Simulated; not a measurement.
**Compressing MgCu$_{2}$**

The calculation used DFT PBEsol, scalar-relativistic, plane waves, PAW. Run with 420 eV cutoff, 10×10×10 k-mesh, Gaussian smearing of 0.10 eV, no spin polarisation.

Reference structure (relaxed):

```xyz
6
Lattice="0.0000 3.4677 3.4677 3.4677 0.0000 3.4677 3.4677 3.4677 0.0000" Properties=species:S:1:pos:R:3 pbc="T T T"
Mg    0.0000    0.0000    0.0000
Mg    1.7338    1.7338    1.7338
Cu    4.3346    4.3346    4.3346
Cu    4.3346    2.6007    2.6007
Cu    2.6007    2.6007    4.3346
Cu    2.6007    4.3346    2.6007
```

Cell and atoms are relaxed at each pressure within the symmetry of the start, at zero temperature, so transitions that lower the symmetry aren't seen. The k-mesh given is that at zero pressure and may differ at others. a, b and c are the lengths of the cell vectors above.

Pressures computed: -1, 1, 4, 12, 25, 50, 90 GPa.

Task: At which pressure does the cell have a = 4.644, b = 4.644 and c = 4.644 Å?

Result: About 25 GPa, where V/V0 = 0.849.

Run times: 8 of the runs behind this (inputs of 6 atoms) took 31 to 55 s of wall time each (median 44 s), on one thread of AMD EPYC 7R43 (Zen 3) or Arm Neoverse V2. Of these: PBEsol cell relaxation, 46 s. The hosts were shared, so the times are rough. The program was a development build.
